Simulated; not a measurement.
# LiH (Fm-3m): gap, valleys and masses

```xyz
2
Lattice="0.0000 1.9545 1.9545 1.9545 0.0000 1.9545 1.9545 1.9545 0.0000" Properties=species:S:1:pos:R:3 pbc="T T T"
Li    0.0000    0.0000    0.0000
H     1.9545    1.9545    1.9545
```

Conventional cell: a = 3.909 Å, b = 3.909 Å, c = 3.909 Å, α = 90.00°, β = 90.00°, γ = 90.00°. Li (atom 1) is surrounded by 6 H at 1.95 Å. H (atom 2) has 6 Li at 1.95 Å as nearest neighbours.

Unless marked otherwise, the numbers come from LDA, all-electron LAPW, scalar-relativistic. k mesh 10×10×10, fixed occupations, basis error target 1 meV/atom. The cell was relaxed by PAW under this functional, which moved its volume by -12 % from the database entry's.

Extrema are searched on a 16×16×16 mesh and refined by Newton steps; masses come from band slopes 0.005 Å⁻¹ away, 1/m* = (1/ħ²) d²E/dk², negative for holes (the finite step makes the lightest masses up to about 3 % heavy). k is in units of the reciprocal vectors.

(1) Where are the band edges, and is the gap direct?

(2) What are the electron masses at the edge?

(3) What are the hole masses at the edge?

(4) Along the Cartesian direction 011 the conduction slope is 0.0374 eV·Å one step out. What is it four steps out, and what does that say?

(5) What electronic dielectric constant and refractive index follow from the same bands (independent particles)?

(6) What gap does PAW give in the same cell?

(7) Cells strained by ±0.5 % (all lengths, zz alone, equal engineering shears γ in yz, zx, xy; ions relaxed) give deformation potentials. How do the edge levels move, in eV per unit strain against the centre of the top valence set?

Results:

(1) The valence maximum lies at X (0.000, -0.500, -0.500) and the conduction minimum at X (0.000, -0.500, -0.500), so the Kohn-Sham gap of 2.542 eV is direct.

(2) The principal masses are 0.098, 1.02, 1.02 mₑ. One valley has a density-of-states mass (m₁m₂m₃)^(1/3) = 0.467; 3 valleys give N^(2/3) times that, 0.971; the direction-averaged conductivity mass 3/Σ(1/mᵢ) is 0.247 mₑ.

(3) The principal masses are 0.119, 3.12, 3.12 mₑ. One valley has a density-of-states mass (m₁m₂m₃)^(1/3) = 1.05; 3 valleys give N^(2/3) times that, 2.18; the direction-averaged conductivity mass 3/Σ(1/mᵢ) is 0.331 mₑ.

(4) 0.1496 eV·Å, 4.000 times the first; a parabola would give 4, so the band is nearly parabolic here.

(5) ε∞ = (5.12, 5.12, 5.12), so n ≈ √ε∞ = 2.26 (mean over directions) well under the gap and the normal reflectivity is ((n − 1)/(n + 1))² = 0.150. With the conductivity mass, a hydrogenic donor screened by ε∞ alone would bind by 13.6 eV × m*/ε∞² = 130 meV; static screening by the ions makes it shallower. Local fields, left out here, lower ε∞ by several per cent.

(6) 2.540 eV, -2 meV from the LAPW value.

(7) 

```json
{"point": "Gamma", "k": "0.00 0.00 0.00", "side": "valence", "bands": "1", "level (eV)": "-5.841", "d/dlnV": "3.82", "d/dε_zz": "1.12", "d/dγ": "0.00*"}
{"point": "Gamma", "k": "0.00 0.00 0.00", "side": "conduction", "bands": "1", "level (eV)": "17.135", "d/dlnV": "-13.71", "d/dε_zz": "-16.40", "d/dγ": "-0.01*"}
{"point": "X", "k": "0.00 -0.50 -0.50", "side": "valence", "bands": "1", "level (eV)": "0.000", "d/dlnV": "0.00", "d/dε_zz": "0.00", "d/dγ": "0.00*"}
{"point": "X", "k": "0.00 -0.50 -0.50", "side": "conduction", "bands": "1", "level (eV)": "2.542", "d/dlnV": "1.06", "d/dε_zz": "3.07", "d/dγ": "0.00*"}
{"point": "X", "k": "-0.50 -0.50 0.00", "side": "valence", "bands": "1", "level (eV)": "0.000", "d/dlnV": "0.00", "d/dε_zz": "-8.08", "d/dγ": "0.00*"}
{"point": "X", "k": "-0.50 -0.50 0.00", "side": "conduction", "bands": "1", "level (eV)": "2.542", "d/dlnV": "1.06", "d/dε_zz": "-11.06", "d/dγ": "0.00*"}
{"point": "L", "k": "-0.50 0.00 0.00", "side": "valence", "bands": "1", "level (eV)": "-2.993", "d/dlnV": "3.22", "d/dε_zz": "0.52", "d/dγ": "3.69"}
{"point": "L", "k": "-0.50 0.00 0.00", "side": "conduction", "bands": "1", "level (eV)": "4.810", "d/dlnV": "-2.50", "d/dε_zz": "-5.20", "d/dγ": "3.75"}
{"point": "L", "k": "-0.50 -0.50 -0.50", "side": "valence", "bands": "1", "level (eV)": "-2.993", "d/dlnV": "3.22", "d/dε_zz": "0.52", "d/dγ": "-11.07"}
{"point": "L", "k": "-0.50 -0.50 -0.50", "side": "conduction", "bands": "1", "level (eV)": "4.810", "d/dlnV": "-2.50", "d/dε_zz": "-5.20", "d/dγ": "-11.24"}
```

Sets with another level within 0.15 eV are left out, since it mixes in under strain; the reference set stays in any case. Entries marked * vanish by symmetry to first order; what they show is the residue of the finite step. These cells use a basis error target of 0.5 meV/atom.

Known limits: semilocal gaps are low, and what follows the gap (onsets, screening, light masses) shifts with it; the frozen-core PAW files of the compared runs were fitted under PBE, their cores solved anew for this functional.

Time and hardware: 12 timed runs behind this (inputs of 2 atoms) took 0.53 to 14 s of wall time each (median 3.5 s), on one thread of Intel Xeon Platinum 8488C (Sapphire Rapids). For example: LDA band structure, 14 s. Launch command: `dft run input.yaml --threads 1 --pin off --max-ram 3072MiB --backend cpu --events-out ev --progress --plain --runs-dir out`. The hosts were shared, so the times are rough. The program was a development build.
